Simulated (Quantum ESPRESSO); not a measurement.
# BAs (F-43m): phonons against volume, part 2 of 8

Wanted: mode Grüneisen parameters of BAs and a free-energy fit over volumes.

Measurements to reproduce:
- volume expansion coefficient 11.55 1e-6/K near room temperature (given in “Basic Physical Properties of Cubic Boron Arsenide (three times its linear coefficient)”, 2019, arxiv:1911.11281)
- volume expansion coefficient 10.8 1e-6/K near room temperature (given in “Thermal expansion coefficients of high thermal conducting BAs and BP materials (three times its linear coefficient)”, 2019, arxiv:1906.04101)

Quantum ESPRESSO 7.5; DFT LDA, scalar-relativistic, plane waves, GBRV ultrasoft pseudopotentials.

So far. Step 2 (A first coarse run): The start is under -2.5 GPa at this level and looks like an insulator or semiconductor on this mesh.

## (3) Relaxation

The vibrations must be taken about the equilibrium of this functional, not about the starting cell, so the structure is relaxed.

The input, relax.in:

```
&CONTROL
  calculation   = 'vc-relax'
  prefix        = 'x'
  outdir        = './tmp'
  pseudo_dir    = './pseudo'
  tprnfor       = .true.
  tstress       = .true.
  forc_conv_thr = 2.0d-05
  etot_conv_thr = 1.0d-07
  nstep         = 40
/
&SYSTEM
  ibrav       = 0
  nat         = 2
  ntyp        = 2
  ecutwfc     = 40.0
  ecutrho     = 240.0
  occupations = 'fixed'
  nbnd        = 6
/
&ELECTRONS
  conv_thr         = 1.0d-11
  mixing_beta      = 0.7
  electron_maxstep = 100
/
&IONS
/
&CELL
  press_conv_thr = 0.1
/
ATOMIC_SPECIES
 B      10.8100  B.upf
 As     74.9216  As.upf
CELL_PARAMETERS angstrom
     0.000000000    2.388500000    2.388500000
     2.388500000    0.000000000    2.388500000
     2.388500000    2.388500000    0.000000000
ATOMIC_POSITIONS crystal
 B      0.000000000   0.000000000   0.000000000
 As     0.250000000   0.250000000   0.250000000
K_POINTS automatic
 6 6 6 0 0 0
```

On the command line:

```bash
$ OMP_NUM_THREADS=1 mpirun -n 8 pw.x -nk 8 -in relax.in > relax.out
```

The log of the run:

```text
[banner, memory and clock lines left out]
Program PWSCF v.7.5

     Message from routine setup:
     using ibrav=0 with symmetry is DISCOURAGED, use correct ibrav instead

     G-vector sticks info

     bravais-lattice index     =            0
     lattice parameter (alat)  =       6.3832  a.u.
     unit-cell volume          =     183.9087 (a.u.)^3
     number of atoms/cell      =            2
     number of atomic types    =            2
     number of electrons       =         8.00
     number of Kohn-Sham states=            6
     kinetic-energy cutoff     =      40.0000  Ry
     charge density cutoff     =     240.0000  Ry
     scf convergence threshold =      1.0E-11
     mixing beta               =       0.7000
     number of iterations used =            8  plain     mixing
     energy convergence thresh.=      1.0E-07
     force convergence thresh. =      2.0E-05
     press convergence thresh. =      1.0E-01
     Exchange-correlation= SLA  PZ   NOGX NOGC
                           (   1   1   0   0   0   0   0)
     nstep                     =           40

     celldm(1)=   6.383210  celldm(2)=   0.000000  celldm(3)=   0.000000
     celldm(4)=   0.000000  celldm(5)=   0.000000  celldm(6)=   0.000000

     crystal axes: (cart. coord. in units of alat)
               a(1) = (   0.000000   0.707107   0.707107 )
               a(2) = (   0.707107   0.000000   0.707107 )
               a(3) = (   0.707107   0.707107   0.000000 )

     reciprocal axes: (cart. coord. in units 2 pi/alat)
               b(1) = ( -0.707107  0.707107  0.707107 )
               b(2) = (  0.707107 -0.707107  0.707107 )
               b(3) = (  0.707107  0.707107 -0.707107 )

     PseudoPot. # 1 for B  read from file:
     ./pseudo/B.upf
     Pseudo is Ultrasoft + core correction, Zval =  3.0
     Using radial grid of  781 points,  4 beta functions with:
                l(1) =   0
                l(2) =   0
                l(3) =   1
                l(4) =   1
     Q(r) pseudized with  8 coefficients,  rinner =    1.100   1.100   1.100

     PseudoPot. # 2 for As read from file:
     ./pseudo/As.upf
     Pseudo is Ultrasoft + core correction, Zval =  5.0
     Using radial grid of  875 points,  6 beta functions with:
                l(1) =   0
                l(2) =   0
                l(3) =   1
                l(4) =   1
                l(5) =   2
                l(6) =   2
     Q(r) pseudized with  8 coefficients,  rinner =    1.300   1.300   1.300
                                                       1.300   1.300

     atomic species   valence    mass     pseudopotential
     B                 3.00    10.81000     B ( 1.00)
     As                5.00    74.92160     As( 1.00)

     24 Sym. Ops. (no inversion) found

   Cartesian axes

     site n.     atom                  positions (alat units)
         1        B      tau(   1) = (   0.0000000   0.0000000   0.0000000  )
         2        As     tau(   2) = (   0.3535534   0.3535534   0.3535534  )

     number of k points=    16
                       cart. coord. in units 2pi/alat
        k(    1) = (   0.0000000   0.0000000   0.0000000), wk =   0.0092593
        k(    2) = (   0.1178511   0.1178511  -0.1178511), wk =   0.0740741
        k(    3) = (   0.2357023   0.2357023  -0.2357023), wk =   0.0740741
        k(    4) = (  -0.3535534  -0.3535534   0.3535534), wk =   0.0370370
        k(    5) = (   0.2357023   0.0000000  -0.0000000), wk =   0.0555556
        k(    6) = (   0.3535534   0.1178511  -0.1178511), wk =   0.2222222
        k(    7) = (  -0.2357023  -0.4714045   0.4714045), wk =   0.2222222
        k(    8) = (  -0.1178511  -0.3535534   0.3535534), wk =   0.2222222
        k(    9) = (   0.0000000  -0.2357023   0.2357023), wk =   0.1111111
        k(   10) = (   0.4714045   0.0000000  -0.0000000), wk =   0.0555556
        k(   11) = (  -0.1178511  -0.5892557   0.5892557), wk =   0.2222222
        k(   12) = (  -0.0000000  -0.4714045   0.4714045), wk =   0.1111111
        k(   13) = (  -0.7071068   0.0000000   0.0000000), wk =   0.0277778
        k(   14) = (  -0.2357023  -0.4714045   0.7071068), wk =   0.2222222
        k(   15) = (  -0.1178511  -0.3535534   0.5892557), wk =   0.2222222
        k(   16) = (  -0.7071068   0.2357023   0.0000000), wk =   0.1111111

     Dense  grid:    11575 G-vectors     FFT dimensions: (  32,  32,  32)

     Smooth grid:     6231 G-vectors     FFT dimensions: (  25,  25,  25)

     Initial potential from superposition of free atoms

     starting charge       7.9996, renormalised to       8.0000
     Starting wfcs are    8 randomized atomic wfcs

     per-process dynamical memory:    17.6 Mb

     Self-consistent Calculation

     iteration #  1     ecut=    40.00 Ry     beta= 0.70
     Davidson diagonalization with overlap
     ethr =  1.00E-02,  avg # of iterations =  2.4

     total energy              =     -46.14827634 Ry
     estimated scf accuracy    <       0.14563963 Ry

     iteration #  2     ecut=    40.00 Ry     beta= 0.70
     Davidson diagonalization with overlap
     ethr =  1.82E-03,  avg # of iterations =  2.2

     total energy              =     -46.18386196 Ry
     estimated scf accuracy    <       0.03696488 Ry

     iteration #  3     ecut=    40.00 Ry     beta= 0.70
     Davidson diagonalization with overlap
     ethr =  4.62E-04,  avg # of iterations =  1.6

     total energy              =     -46.18998627 Ry
     estimated scf accuracy    <       0.00049835 Ry

     iteration #  4     ecut=    40.00 Ry     beta= 0.70
     Davidson diagonalization with overlap
     ethr =  6.23E-06,  avg # of iterations =  5.4

     total energy              =     -46.19050287 Ry
     estimated scf accuracy    <       0.00036424 Ry

     iteration #  5     ecut=    40.00 Ry     beta= 0.70
     Davidson diagonalization with overlap
     ethr =  4.55E-06,  avg # of iterations =  2.1

     total energy              =     -46.19059555 Ry
     estimated scf accuracy    <       0.00000562 Ry

     iteration #  6     ecut=    40.00 Ry     beta= 0.70
     Davidson diagonalization with overlap
     ethr =  7.02E-08,  avg # of iterations =  4.5

     total energy              =     -46.19060063 Ry
     estimated scf accuracy    <       0.00000010 Ry

     iteration #  7     ecut=    40.00 Ry     beta= 0.70
     Davidson diagonalization with overlap
     ethr =  1.22E-09,  avg # of iterations =  6.0

     total energy              =     -46.19060102 Ry
     estimated scf accuracy    <          7.7E-09 Ry

     iteration #  8     ecut=    40.00 Ry     beta= 0.70
     Davidson diagonalization with overlap
     ethr =  9.60E-11,  avg # of iterations =  3.3

[...]
mixing beta               =       0.7000
     number of iterations used =            8  plain     mixing
     press convergence thresh. =      1.0E-01
     Exchange-correlation= SLA  PZ   NOGX NOGC
                           (   1   1   0   0   0   0   0)

     celldm(1)=   6.383210  celldm(2)=   0.000000  celldm(3)=   0.000000
     celldm(4)=   0.000000  celldm(5)=   0.000000  celldm(6)=   0.000000

     crystal axes: (cart. coord. in units of alat)
               a(1) = (   0.000000   0.702898   0.702898 )
               a(2) = (   0.702898  -0.000000   0.702898 )
               a(3) = (   0.702898   0.702898   0.000000 )

     reciprocal axes: (cart. coord. in units 2 pi/alat)
               b(1) = ( -0.711341  0.711341  0.711341 )
               b(2) = (  0.711341 -0.711341  0.711341 )
               b(3) = (  0.711341  0.711341 -0.711341 )

     PseudoPot. # 1 for B  read from file:
     ./pseudo/B.upf
     Pseudo is Ultrasoft + core correction, Zval =  3.0
     Using radial grid of  781 points,  4 beta functions with:
                l(1) =   0
                l(2) =   0
                l(3) =   1
                l(4) =   1
     Q(r) pseudized with  8 coefficients,  rinner =    1.100   1.100   1.100

     PseudoPot. # 2 for As read from file:
     ./pseudo/As.upf
     Pseudo is Ultrasoft + core correction, Zval =  5.0
     Using radial grid of  875 points,  6 beta functions with:
                l(1) =   0
                l(2) =   0
                l(3) =   1
                l(4) =   1
                l(5) =   2
                l(6) =   2
     Q(r) pseudized with  8 coefficients,  rinner =    1.300   1.300   1.300
                                                       1.300   1.300

     atomic species   valence    mass     pseudopotential
     B                 3.00    10.81000     B ( 1.00)
     As                5.00    74.92160     As( 1.00)

     24 Sym. Ops. (no inversion) found

   Cartesian axes

     site n.     atom                  positions (alat units)
         1        B      tau(   1) = (   0.0000000   0.0000000   0.0000000  )
         2        As     tau(   2) = (   0.3514491   0.3514491   0.3514491  )

     number of k points=    16
                       cart. coord. in units 2pi/alat
[...]
k(    9) = (  -0.0000000  -0.2371135   0.2371135), wk =   0.1111111
        k(   10) = (   0.4742271   0.0000000  -0.0000000), wk =   0.0555556
        k(   11) = (  -0.1185568  -0.5927839   0.5927839), wk =   0.2222222
        k(   12) = (  -0.0000000  -0.4742271   0.4742271), wk =   0.1111111
        k(   13) = (  -0.7113406  -0.0000000   0.0000000), wk =   0.0277778
        k(   14) = (  -0.2371135  -0.4742271   0.7113406), wk =   0.2222222
        k(   15) = (  -0.1185568  -0.3556703   0.5927839), wk =   0.2222222
        k(   16) = (  -0.7113406   0.2371135   0.0000000), wk =   0.1111111

     Dense  grid:    11311 G-vectors     FFT dimensions: (  32,  32,  32)

     Smooth grid:     6183 G-vectors     FFT dimensions: (  25,  25,  25)

     Initial potential from superposition of free atoms

     starting charge       7.9996, renormalised to       8.0000
     Starting wfcs are    8 randomized atomic wfcs

     per-process dynamical memory:    23.4 Mb

     Self-consistent Calculation

[...]
total energy              =     -46.19087240 Ry
[...]
iteration #  8     ecut=    40.00 Ry     beta= 0.70
     Davidson diagonalization with overlap
     ethr =  1.26E-09,  avg # of iterations =  2.8

     total energy              =     -46.19087252 Ry
     estimated scf accuracy    <       0.00000002 Ry

     iteration #  9     ecut=    40.00 Ry     beta= 0.70
     Davidson diagonalization with overlap
     ethr =  2.85E-10,  avg # of iterations =  1.0

     total energy              =     -46.19087252 Ry
     estimated scf accuracy    <          5.5E-09 Ry

     iteration # 10     ecut=    40.00 Ry     beta= 0.70
     Davidson diagonalization with overlap
     ethr =  6.86E-11,  avg # of iterations =  2.6

     total energy              =     -46.19087252 Ry
     estimated scf accuracy    <          1.3E-10 Ry

     iteration # 11     ecut=    40.00 Ry     beta= 0.70
     Davidson diagonalization with overlap
     ethr =  1.61E-12,  avg # of iterations =  5.0

     total energy              =     -46.19087252 Ry
     estimated scf accuracy    <          6.6E-10 Ry

     iteration # 12     ecut=    40.00 Ry     beta= 0.70
     Davidson diagonalization with overlap
     ethr =  1.61E-12,  avg # of iterations =  2.9

     total energy              =     -46.19087252 Ry
     estimated scf accuracy    <          1.4E-11 Ry

     iteration # 13     ecut=    40.00 Ry     beta= 0.70
     Davidson diagonalization with overlap
     ethr =  1.72E-13,  avg # of iterations =  3.1

     total energy              =     -46.19087252 Ry
     estimated scf accuracy    <          1.9E-12 Ry

     iteration # 14     ecut=    40.00 Ry     beta= 0.70
     Davidson diagonalization with overlap
     ethr =  1.00E-13,  avg # of iterations =  1.1

     total energy              =     -46.19087252 Ry
     estimated scf accuracy    <          9.7E-13 Ry

     iteration # 15     ecut=    40.00 Ry     beta= 0.70
     Davidson diagonalization with overlap
     ethr =  1.00E-13,  avg # of iterations =  1.0

     End of self-consistent calculation

          k = 0.0000 0.0000 0.0000 (   749 PWs)   bands (ev):

[...]
k = 0.1186 0.1186-0.1186 (   785 PWs)   bands (ev):

[...]
k = 0.2371 0.2371-0.2371 (   769 PWs)   bands (ev):

[...]
k = 0.2371 0.0000-0.0000 (   785 PWs)   bands (ev):

[...]
k = 0.3557 0.1186-0.1186 (   773 PWs)   bands (ev):

[...]
k =-0.2371-0.4742 0.4742 (   772 PWs)   bands (ev):

[...]
k =-0.1186-0.3557 0.3557 (   773 PWs)   bands (ev):

[...]
k =-0.0000-0.2371 0.2371 (   779 PWs)   bands (ev):

[...]
k = 0.4742 0.0000-0.0000 (   769 PWs)   bands (ev):

[...]
k =-0.1186-0.5928 0.5928 (   769 PWs)   bands (ev):

[...]
k =-0.0000-0.4742 0.4742 (   776 PWs)   bands (ev):

    -3.0815   0.7541   2.3998   5.5158  11.0510  15.9376

          k =-0.7113-0.0000 0.0000 (   774 PWs)   bands (ev):

    -2.7285   0.0891   4.4708   4.4708   9.9261  10.0092

          k =-0.2371-0.4742 0.7113 (   777 PWs)   bands (ev):

    -4.1103   1.8505   3.6490   5.3377  12.3836  13.8149

          k =-0.1186-0.3557 0.5928 (   760 PWs)   bands (ev):

    -3.0732   0.5429   3.1079   4.6687  12.9225  13.9111

          k =-0.7113 0.2371 0.0000 (   768 PWs)   bands (ev):

    -2.6022   0.4372   3.3544   3.5416  12.3857  12.5645

     highest occupied, lowest unoccupied level (ev):     8.6171    9.8259

!    total energy              =     -46.19087252 Ry
     estimated scf accuracy    <          4.1E-14 Ry

     The total energy is the sum of the following terms:
     one-electron contribution =       6.79382641 Ry
     hartree contribution      =       1.23399145 Ry
     xc contribution           =     -34.16591851 Ry
     ewald contribution        =     -20.05277187 Ry

     convergence has been achieved in  15 iterations

     Forces acting on atoms (cartesian axes, Ry/au):

     atom    1 type  1   force =    -0.00000000   -0.00000000    0.00000000
     atom    2 type  2   force =     0.00000000   -0.00000000   -0.00000000

     Total force =     0.000000     Total SCF correction =     0.000000

     Computing stress (Cartesian axis) and pressure

          total   stress  (Ry/bohr**3)                   (kbar)     P=       -0.06
  -0.00000038   0.00000000   0.00000000           -0.06        0.00        0.00
   0.00000000  -0.00000038   0.00000000            0.00       -0.06        0.00
   0.00000000   0.00000000  -0.00000038            0.00        0.00       -0.06

     XML data file, charge density, pseudopotentials, collected wavefunctions
```

It took 3 s on 8 MPI ranks of Arm Neoverse V1, shared host; 23 s of CPU time.

The steps of the relaxation:

| step | energy less that of the first step (eV) | largest force (eV/Å) | volume (Å³) |
| --- | --- | --- | --- |
| 1 | 0.0000 | 0.0000 | 27.25 |
| 2 | -0.0036 | 0.0000 | 26.90 |
| 3 | -0.0039 | 0.0000 | 26.77 |
| 4 | -0.0039 | 0.0000 | 26.77 |
| 5 | -0.0037 | 0.0000 | 26.77 |

| conventional cell, symmetrised | before | after | change |
| --- | --- | --- | --- |
| a (Å) | 4.777 | 4.749 | -0.6 % |
| b (Å) | 4.777 | 4.749 | -0.6 % |
| c (Å) | 4.777 | 4.749 | -0.6 % |
| volume (Å³/atom) | 13.63 | 13.38 | -1.8 % |

The relaxed structure:

```xyz
2
Lattice="0.0000 2.3743 2.3743 2.3743 0.0000 2.3743 2.3743 2.3743 0.0000" Properties=species:S:1:pos:R:3 pbc="T T T"
B     0.0000    0.0000    0.0000
As    1.1871    1.1871    1.1871
```

Numbers from this step:

```
volume per atom   : 13.38 Å³
pressure          : -0.006000 GPa
gap on the k-mesh : 1.209 eV
```

After the last step pw.x solved the final cell once more on a basis chosen for it, which moves the energy without moving the atoms.

(Part 2 of 8 ends here.)

[Logs are printed without paths, hosts, clocks, repeated set-up lines and the standing remarks that a program may print on its own settings, such as how far it seeks lower states.]

[Hosts, paths, dates, database ids (printed as entryN), source tags and the programs' standing remarks are cut or masked in the printed files.]

[A step with changed settings may run another functional than the one named; its input shows which.]

[Of the runs on displaced cells, only some may be shown.]
